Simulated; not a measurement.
# Si: from supercell energies to defect levels (Zn on the Si site)

Level of theory: DFT r2SCAN, scalar-relativistic, plane waves, PAW. (500 eV cutoff, 2×2×2 k-mesh, shifted by half a step, Gaussian smearing of 0.01 eV, collinear spin in charge -1 alone)

Host crystal, relaxed:

```xyz
2
Lattice="0.0000 2.7219 2.7219 2.7219 0.0000 2.7219 2.7219 2.7219 0.0000" Properties=species:S:1:pos:R:3 pbc="T T T"
Si    4.0828    4.0828    4.0828
Si    2.7219    2.7219    2.7219
```

The Zn on the Si site was set at (0.750, 0.750, 0.750) of the host cell, in a supercell of 32 sites (645 Å³), relaxed at fixed cell in each charge q, from a start with the atoms near it displaced at random. The host's Kohn–Sham gap is 0.77 eV and its static dielectric constant 11.7 (mean). For each charge: the supercell's free energy over the neutral one with q electrons exchanged at the valence band top, F(q) − F(0) + qE_v; the image-charge term; and the term that aligns the potential far from the defect with the host's.

With moments and this functional the run may sit in a state above the lowest one.

```csv
q,F(q) − F(0) + qE_v (eV),image charge (eV),alignment (eV)
0,0.000,0.000,0.000
-1,-0.173,0.206,-0.038
-2,-0.196,0.822,-0.175
```

Question: Add the terms and find the levels between neighbouring charges, ε(q/q′) = [A(q′) − A(q)]/(q − q′), with and without the two corrections.

Answer: A(q): 0.000 eV for 0, -0.006 eV for -1, 0.451 eV for -2.
```csv
level,corrected (eV over E_v),uncorrected (eV)
(0/-1),-0.01,-0.17
(-1/-2),0.46,-0.02
```

As a check, a point charge in a simple cubic cell of this volume has q²αe²/(2εL) = 0.202 q² eV (e² = 14.40 eV Å, α = 2.837, L = 8.64 Å); the shape of the real cell can change it somewhat. The term grows as q², so it pushes donor levels down and acceptor levels up. The program doubts the alignment for q = -1, -2, so levels beside it are uncertain by about that term.

Question: Which of these charges is lowest with the Fermi level at the valence band top, at mid-gap and at the conduction band bottom?

Answer: The line A(q) + qE_F that lies lowest gives the charge: -1 at E_F = 0.00 eV, -1 at E_F = 0.38 eV, -2 at E_F = 0.77 eV. (0/-1) falls outside this Kohn–Sham gap, so the change of charge isn't reached within it; the real gap is usually wider and may hold a localised level, while a level that comes from a carrier in the host's bands only marks the band edge and moves with it. In charge 0, -1 the cell has partly filled levels, from a carrier spread over the host's bands, a defect level that the small cell broadens into a band, or a degenerate defect level, so the levels beside it are doubtful. In charge 0 the extra carrier may sit in the host's bands, sampled away from their edge; a term of -0.01 eV would put the level beside it at that edge (it also undoes corrections that don't apply to a spread carrier) and isn't included above. Without the alignment that the program doubts, the level (0/-1) would lie at 0.03 eV, inside the gap, so these runs don't decide whether the defect changes charge there. Charges beyond those computed could lie lower near the band edges.

Question: The neutral defect forms at 2.24 eV with atoms taken from and returned to the elements. What are the formation energies at those three Fermi levels, and what share of sites would hold the defect at 1200 K with E_F at mid-gap, if the host still stood at that temperature?

Answer: E_f = E_f(0) + A(q) + qE_F = 2.24, 1.85, 1.15 eV. In the dilute limit the share is exp(−E_f/k_BT) = exp(−1.851/0.1034) = 1.7×10⁻⁸, leaving out degeneracy and vibrational entropy. Both elements stand at their elemental potentials, a limit that the host or competing compounds often put out of reach. The small cell and the narrow Kohn–Sham gap leave errors of tenths of an eV or more, which change the share by orders of magnitude.

Cost: 4 runs of about 46 core-minutes in all, on Arm Neoverse V1 (shared hosts).